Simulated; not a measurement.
**GeAs: LDA, GGA and meta-GGA on one cell**

How much do pressure and electronic structure of GeAs hang on the functional? The cell is held and solved under LDA, PBEsol, r²SCAN. Some runs scale the volume too.

Method: DFT, scalar-relativistic, functionals as named in each step.

2 further runs of the same task are left out: 2 that didn't finish.

### 1 The system as given

It takes space group I4mm (No. 107, tetragonal). The conventional cell has a = 3.715 Å, b = 3.715 Å, c = 5.832 Å, α = 90.00°, β = 90.00°, γ = 90.00°. Ge (site symmetry 4mm) is surrounded by 5 As at 2.41 to 2.67 Å. As (site symmetry 4mm) has 5 Ge at 2.41 to 2.67 Å as nearest neighbours.

Structure file:

```
Ge As
1.0
    -1.85750    1.85750    2.91600
     1.85750   -1.85750    2.91600
     1.85750    1.85750   -2.91600
Ge As
1 1
Cartesian
  0.0000 0.0000 0.0000
  0.0000 0.0000 2.4144
```

Atoms are numbered in the order of the input: Ge1, As2.

### 2 LDA, LAPW

File input.yaml:

```yaml
crystal:
  lattice:
    - [-1.8575, 1.8575, 2.916]
    - [1.8575, -1.8575, 2.916]
    - [1.8575, 1.8575, -2.916]
  atoms:
    - { symbol: Ge, position: [0.0, 0.0, 0.0] }
    - { symbol: As, position: [0.414, 0.414, 0.0] }
kpoints:
  mp_grid: { grid: [13, 13, 15] }
  band_path:
    path:
      - [0.0, 0.0, 0.0]
      - [0.0, 0.0, 0.5]
      - [0.25, 0.25, 0.25]
      - [0.0, 0.5, 0.0]
      - [0.0, 0.0, 0.0]
      - [0.5, 0.5, -0.5]
      - [0.3514431238, 0.6485568762, -0.3514431238]
      - [-0.3514431238, 0.3514431238, 0.3514431238]
      - [0.0, 0.0, 0.0]
    npoints: 5
scf:
  occupations: { method: fermi_dirac, width: 0.05 }
hamiltonian:
  xc: lda
  pseudopotentials: { kind: all_electron, lapw: { basis_error: 0.001 } }
output:
  forces: true
  stress: true
  eigenvalues: true
```

### 3 LDA, PAW

input.yaml: that of step 2 with these lines changed.

```diff
@@ -26,3 +26,3 @@
   xc: lda
-  pseudopotentials: { kind: all_electron, lapw: { basis_error: 0.001 } }
+  pseudopotentials: { kind: paw }
 output:
@@ -31 +31,2 @@
   eigenvalues: true
+  efg: { contact_densities: true }
```

### 4 LDA, LAPW, volume × 1.04

File input.yaml:

```yaml
crystal:
  lattice:
    - [-1.8819435926, 1.8819435926, 2.9543728215]
    - [1.8819435926, -1.8819435926, 2.9543728215]
    - [1.8819435926, 1.8819435926, -2.9543728215]
  atoms:
    - { symbol: Ge, position: [0.0, 0.0, 0.0] }
    - { symbol: As, position: [0.414, 0.414, 0.0] }
kpoints:
  mp_grid: { grid: [13, 13, 15] }
scf:
  occupations: { method: fermi_dirac, width: 0.05 }
hamiltonian:
  xc: lda
  pseudopotentials: { kind: all_electron, lapw: { basis_error: 0.001 } }
output:
  forces: true
  stress: true
  eigenvalues: true
```

### 5 LDA, PAW, volume × 1.04

input.yaml: that of step 4 with these lines changed.

```diff
@@ -14,3 +14,3 @@
   xc: lda
-  pseudopotentials: { kind: all_electron, lapw: { basis_error: 0.001 } }
+  pseudopotentials: { kind: paw }
 output:
@@ -19 +19,2 @@
   eigenvalues: true
+  efg: { contact_densities: true }
```

### 6 PBEsol, LAPW

File input.yaml:

```yaml
crystal:
  lattice:
    - [-1.8575, 1.8575, 2.916]
    - [1.8575, -1.8575, 2.916]
    - [1.8575, 1.8575, -2.916]
  atoms:
    - { symbol: Ge, position: [0.0, 0.0, 0.0] }
    - { symbol: As, position: [0.414, 0.414, 0.0] }
kpoints:
  mp_grid: { grid: [13, 13, 15] }
  band_path:
    path:
      - [0.0, 0.0, 0.0]
      - [0.0, 0.0, 0.5]
      - [0.25, 0.25, 0.25]
      - [0.0, 0.5, 0.0]
      - [0.0, 0.0, 0.0]
      - [0.5, 0.5, -0.5]
      - [0.3514431238, 0.6485568762, -0.3514431238]
      - [-0.3514431238, 0.3514431238, 0.3514431238]
      - [0.0, 0.0, 0.0]
    npoints: 5
scf:
  occupations: { method: fermi_dirac, width: 0.05 }
hamiltonian:
  xc: pbesol
  pseudopotentials: { kind: all_electron, lapw: { basis_error: 0.001 } }
output:
  forces: true
  stress: true
  eigenvalues: true
```

### 7 PBEsol, PAW

input.yaml: that of step 6 with these lines changed.

```diff
@@ -26,3 +26,3 @@
   xc: pbesol
-  pseudopotentials: { kind: all_electron, lapw: { basis_error: 0.001 } }
+  pseudopotentials: { kind: paw }
 output:
@@ -31 +31,2 @@
   eigenvalues: true
+  efg: { contact_densities: true }
```

### 8 r²SCAN, LAPW

input.yaml: that of step 7 with these lines changed.

```diff
@@ -25,4 +25,4 @@
 hamiltonian:
-  xc: pbesol
-  pseudopotentials: { kind: paw }
+  xc: r2scan
+  pseudopotentials: { kind: all_electron, lapw: { basis_error: 0.001 } }
 output:
@@ -31,2 +31 @@
   eigenvalues: true
-  efg: { contact_densities: true }
```

### 9 r²SCAN, PAW

input.yaml: that of step 8 with these lines changed.

```diff
@@ -26,3 +26,3 @@
   xc: r2scan
-  pseudopotentials: { kind: all_electron, lapw: { basis_error: 0.001 } }
+  pseudopotentials: { kind: paw }
 output:
@@ -31 +31,2 @@
   eigenvalues: true
+  efg: { contact_densities: true }
```

(Steps that only read results are left out.)

Q: Predict the outcome of this session. Wanted: pressure, LDA; pressure, PBEsol; pressure, r²SCAN; pressure, LDA, LAPW, volume × 1.04.

**Answer**, as computed:

| quantity | value |
| --- | --- |
| pressure, LDA (LAPW) | -1.78 GPa |
| pressure, PBEsol (LAPW) | 0.00 GPa |
| pressure, r²SCAN (LAPW) | 1.21 GPa |
| pressure, LDA, LAPW, volume × 1.04 | -4.42 GPa |

What this shows: LAPW pressures run LDA (-1.8 GPa) < PBEsol (0.0 GPa) < r²SCAN (1.2 GPa); a lower pressure means a smaller equilibrium volume. Over the pairs set side by side here (LDA, LDA, PBEsol, r²SCAN), PAW stays within 0.03 GPa of LAPW. The k mesh doesn't keep the crystal's whole symmetry, which leaves small spurious terms.

Time and hardware: 8 timed runs behind this (inputs of 2 atoms) took 27 s to 5.4 min of wall time each (median 2.7 min), on one thread (processor not recorded). The program was a development build.
